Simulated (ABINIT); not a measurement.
Runs of ABINIT 10.8.3 (patched build) on BiO. The structure is trigonal, space group R3m (No. 160). Conventional cell: a = 4.000 Å, b = 4.000 Å, c = 9.367 Å, α = 90.00°, β = 90.00°, γ = 120.00°. Bi (site symmetry 3m) has 4 O at 2.41 to 2.44 Å as nearest neighbours. O (site symmetry 3m) is surrounded by 4 Bi at 2.41 to 2.44 Å. The cell comes from a database or a generator and needn't be the stable form of this composition.

```tsv
level	dispersion computed by	gap on the mesh (eV)	pressure (GPa)	relaxed volume (Å³/atom)	largest force (eV/Å)
PBE+D3	simple-dftd3 1.7.0	none	0.1	(a)	0.03
PBE+D3(BJ)	simple-dftd3 1.7.0	none	0.1	21.19	0.03
PBE	-	none	-0.1	21.77	-
PBE+D4	dftd4 4.3.1	none	0.1	21.14	0.02
```

Alike in all rows: task relaxation of cell and atoms; potentials or basis JTH PAW PBE v2.0; no spin polarisation; cell relaxed; k mesh 6 × 6 × 6; cutoff (eV) 626; smearing fermi-dirac 0.05 eV.

Task: Estimate the missing entries.

Result: (a) 21.43.

Caveats: spin-orbit coupling is left out, which moves the levels of the heavy elements; an odd number of electrons without spin polarisation forces a metal; a magnetic or distorted state may lie lower; pairwise dispersion overbinds metals, which lowers pressure and volume (some runs).

A k mesh can miss the band edges, and the runs leave out spin-orbit coupling on Bi.

A gap of «none» marks a metal or a gap under the smearing width.

Wall times with 2 atoms in the input: PBE+D3 cell relaxation, 89 s; PBE+D4 cell relaxation, 89 s; PBE+D3(BJ) cell relaxation, 90 s; PBE cell relaxation, 3.2 min. They ran on one thread of Arm Neoverse V2. Each time covers all that its run computed. The hosts were shared with other jobs, which can slow a run.
